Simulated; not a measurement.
Crystal: SnS2 (Berndtite-2T).

```xyz
3
Lattice="3.6390 0.0000 0.0000 -1.8195 3.1515 0.0000 0.0000 0.0000 5.8680" Properties=species:S:1:pos:R:3 pbc="T T T"
Sn    0.0000    0.0000    0.0000
S     1.8195    1.0505    4.4010
S     0.0000    2.1010    1.4670
```

| Item | Value |
| --- | --- |
| Program | unnamed code |
| Task | relaxation of cell and atoms |
| Functional | PBE |
| Dispersion | D3(BJ) |
| Potentials or basis | all-electron LAPW, scalar-relativistic |
| Basis error allowed | 0.002 eV/atom |
| k mesh | 8 × 8 × 5 |
| Occupations | fermi-dirac, width 0.05 eV |
| Spin | no spin polarisation |

At the start: volume 22.43 Å³/atom.

Question: How do energy, volume and symmetry change on relaxing?

Answer: Over 5 steps the energy falls by 3.4 meV/atom and the volume is 22.57 Å³/atom (+0.6 %); space group P-3m1 (No. 164, to 0.05 Å).

Step by step:
```tsv
step	energy change (eV)	largest force (eV/Å)	volume (Å³)
1	0.0000	0.2581	67.30
2	-0.0062	0.2050	67.92
3	-0.0095	0.0206	68.31
4	-0.0101	0.0022	67.72
5	-0.0101	0.0023	67.72
```

Final structure:
```xyz
3
Lattice="3.6687 0.0000 0.0000 -1.8343 3.1772 0.0000 0.0000 0.0000 5.8103" Properties=species:S:1:pos:R:3 pbc="T T T"
Sn    0.0000    0.0000    0.0000
S     1.8343    1.0591    4.3321
S     0.0000    2.1181    1.4781
```

Cost: the PBE+D3(BJ) cell relaxation behind this (3 atoms in its input) needed 24 s (wall time) on 2 threads of Arm Neoverse V1, with a peak memory of 0.36 GiB. The command was `dft run input.yaml --threads 2 --pin off --max-ram 6144MiB --backend cpu --events-out ev --progress --plain --runs-dir out`. The host was shared with other jobs. The program was a development build.
